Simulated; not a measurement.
The system is Fe4C.

```
Fe C
1.0
    -3.04482    3.04482    1.23551
     3.04482   -3.04482    1.23551
     3.04482    3.04482   -1.23551
Fe C
4 1
Cartesian
  1.6040 0.4524 1.2355
  1.4408 2.5925 0.0000
  -0.4524 1.6040 1.2355
  3.4972 1.4408 0.0000
  0.0000 0.0000 0.0000
```

The cell comes from a database or a generator and needn't be the stable form of this composition.

Program: an electronic-structure code. Alike in all runs: task single point; level PBE; potentials or basis built-in PAW; spin collinear, ferromagnetic start; cell as given; k mesh 10 × 10 × 10; cutoff (eV) 420; smearing fermi-dirac 0.05 eV.

Order these runs on this cell by their pressure, lowest first.
A. fixed moment (μB) 9.0
B. fixed moment (μB) 12.0
C. fixed moment (μB) 24.0
D. fixed moment (μB) 3.0
E. fixed moment (μB) 18.0

D (1.4 GPa), A (30.9 GPa), B (57.7 GPa), E (140.3 GPa), C (265.6 GPa).

Caveats: the total moment is fixed, so each spin has its own Fermi level; the thresholds are loose for stress; the pressure on the cell as given is tens of GPa (some runs).

Timing: 5 timed runs behind this (PBE single point; inputs of 5 atoms) needed 19 to 24 s of wall time each (median 20 s), on 2 threads of Arm Neoverse V2. The hosts were shared, so the times are rough. The program was a development build.
